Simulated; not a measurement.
# What strain does to ZnCl2 (P4_2/nmc)

ZnCl2 (started from an entry of an open crystallographic database), relaxed with r2SCAN+rVV10 in a PAW code. The symmetry is P4_2/nmc (No. 137, tetragonal); conventional cell a = 3.657 Å, c = 10.575 Å, 23.58 Å³ an atom. Zn has 4 Cl at 2.27 Å; Cl has 2 Zn at 2.27 Å.

The axes x, y and z are those of this cell:
```
CELL_PARAMETERS angstrom
3.65744 0.00000 0.00000
0.00000 3.65744 0.00000
0.00000 0.00000 10.57530
ATOMIC_POSITIONS crystal
Zn 0.00000 0.00000 0.00000
Zn 0.50000 0.50000 0.50000
Cl 0.00000 0.50000 0.12769
Cl 0.00000 0.50000 0.62769
Cl 0.50000 0.00000 0.37231
Cl 0.50000 0.00000 0.87231
```

Unstrained: The PBE gap is direct at Γ: 3.868 eV. r2SCAN gives a direct gap of 4.484 eV at Γ. HSE06 gives a direct gap of 5.409 eV at Γ. Meshes: PBE 8×8×4, r2SCAN 8×8×4, HSE06 4×4×2. Strains are changes of length per length. After each strain the atoms were relaxed again with r2SCAN+rVV10 in this cell and within any symmetry left, so distortions that break it or need a larger cell weren't tested; points keep the names that they have in the unstrained zone. (Simulation; spin polarisation is off.)

Changes of the least gap in eV (an overlap counts as a negative gap):
```tsv
strain	volume change (%)	space group	PBE	r2SCAN	HSE06
uniaxial +0.46 % along y	+0.5	Pmmn	-0.014	-0.015	-0.014
uniaxial -1.14 % along z	-1.1	P4_2/nmc	-0.009	-0.007	-0.007
epitaxial +5.12 % in the xy plane, free normal strain -7.89 %	+1.8	P4_2/nmc	-0.266	-0.276	-0.286
```

Uniaxial +0.46 % along y, other directions held. HSE06: the gap goes from 5.409 to 5.395 eV (-0.014 eV). Stress change with PBE, compression positive: xx -0.02, yy -0.29, zz -0.08 GPa.

Uniaxial -1.14 % along z, other directions held. HSE06: the gap goes from 5.409 to 5.402 eV (-0.007 eV). Stress change with PBE, compression positive: xx +0.21, yy +0.21, zz +0.29 GPa.

Epitaxial +5.12 % in the xy plane, free normal strain -7.89 %. HSE06: the gap goes from 5.409 to 5.123 eV (-0.286 eV). Stress change with PBE, compression positive: xx -1.92, yy -1.92, zz -0.13 GPa.

The meshes of the hybrids are coarse, so their gaps aren't converged to the digits shown.

Wall times with 6 atoms in the input: PBE single point (4 runs), 3.4 to 5.9 s each; r2SCAN single point (4 runs), 8.3 to 14 s each; HSE06 single point (4 runs), 42 to 55 s each. They ran on 4 threads of Arm Neoverse V2. Launch command: `dft run input.yaml --threads 4 --pin off --max-ram 4608MiB --backend cpu --events-out ev --progress --plain --runs-dir out`. This isn't a like-for-like benchmark. The hosts were shared, and the program was a development build.
